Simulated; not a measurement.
The system is NbTe2.

```
CELL_PARAMETERS angstrom
3.72046 0.00000 0.00000
-1.86023 3.22202 0.00000
0.00000 0.00000 7.14827
ATOMIC_POSITIONS crystal
Te 0.33333 0.66667 0.25437
Te 0.66667 0.33333 0.74563
Nb 0.00000 0.00000 0.00000
```

Measurements of this composition are mostly on another form, of space group No. 12.

Base run:

```yaml
Program: an electronic-structure code
Functional: r2SCAN
Potentials_or_basis: built-in PAW
Cutoff: "500 eV (not typed: the program's choice for these potentials)"
k_mesh: 8 × 8 × 4
Occupations: fermi-dirac, width 0.05 eV
Spin: no spin polarisation
```

Its results: band gap on the k mesh none (metal or under the smearing width); pressure -0.6 GPa; largest force 0.080 eV/Å.

Problem. The run is repeated on the same cell with these changes: functional from r2SCAN to PBEsol; cutoff from 500 eV (not typed: the program's choice for these potentials) to 420 eV (not typed: the program's choice for these potentials); spin from no spin polarisation to spin-orbit coupling, no magnetisation; potential files from those of the base run to others of the same set. What comes out?

Solution. Band gap on the k mesh none (metal or under the smearing width); pressure -3.4 GPa; largest force 0.125 eV/Å.

Several settings changed at once, so the effect can't be laid on one alone.

Caveats: the PAW data sets come from PBE, with cores solved anew for the run's functional, which leaves a small shift of forces and pressure; spin-orbit coupling is left out, which moves the levels of the heavy elements (some runs); this functional lacks dispersion, which binds the layers, so the pressure and a relaxed spacing across them are unreliable (some runs).

Wall-clock times with 3 atoms in the input: r2SCAN band structure, 8.2 s; PBEsol band structure with spin-orbit coupling, 40 s. They ran on 2 threads of AMD EPYC 7R13 (Zen 3). Launch command: `dft run input.yaml --threads 2 --pin off --max-ram 5632MiB --backend cpu --events-out ev --progress --plain --runs-dir out`. Each time covers all that its run computed. The hosts were shared with other jobs. The program was a development build.
